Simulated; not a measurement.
**Gd₂CuO₄**

Level of theory: DFT, PBE+U (U_eff = 6 eV on Gd 4f, 4 eV on Cu 3d), scalar-relativistic, collinear spin; plane waves to 420 eV with PAW datasets, Γ-centred 10×10×10 mesh, 0.05 eV Gaussian smearing; PAW files: the program's generated set soft_2.

```yaml
crystal:
  lattice:
    - [-1.96371, 1.96371, 5.99320]
    - [1.96371, -1.96371, 5.99320]
    - [1.96371, 1.96371, -5.99320]
  atoms:
    - { symbol: Gd, position: [0.34884, 0.34884, 0.00000] }
    - { symbol: Gd, position: [0.65116, 0.65116, 0.00000] }
    - { symbol: Cu, position: [0.00000, 0.00000, 0.00000] }
    - { symbol: O, position: [0.75000, 0.25000, 0.50000] }
    - { symbol: O, position: [0.25000, 0.75000, 0.50000] }
    - { symbol: O, position: [0.50000, 0.00000, 0.50000] }
    - { symbol: O, position: [0.00000, 0.50000, 0.50000] }
```

The chain of runs began from a cell as deposited in COD, expanded in volume.

Magnetic state: ferromagnetic, site spin moments Gd 6.85 μB.

Cell and atoms are those of this level's equilibrium.

The cell has space group I4/mmm (read at 0.01 Å). In it the stress is 0.00, 0.00, 0.01, 0.00, 0.00, 0.00 GPa and the largest force component 0.001 eV/Å. Each change below starts from this cell, without further relaxation. Stress is in GPa, positive in compression, in the order xx, yy, zz, yz, xz, xy; energies are counted from the cell above and are free energies with the smearing's entropy, which match forces and stress in a metal.

Problem. A single strain component, atoms carried along, gave the stress -5.34, -2.74, -1.10, 0.00, 0.00, 0.00. Which component, and about how large?

Solution. An engineering strain of 2 % in xx; the energy changes by 31.7 meV per cell.

For elements this heavy, spin–orbit coupling would shift levels and gaps; it isn't included here. The run wasn't fully tested for a lower electronic state. Site moments are of spin, integrated over atomic spheres.

Cost: of two timed runs behind this (inputs of 7 atoms), the shorter took 72 s of wall time and the longer 79 s, on 4 threads of Intel Xeon Platinum 8488C (Sapphire Rapids). For example: PBE+U single point, 79 s. Launch command: `dft run input.yaml --threads 4 --pin off --max-ram 8192MiB --backend cpu --events-out ev --progress --plain --runs-dir out`. The hosts were shared with other jobs. The program was a development build.
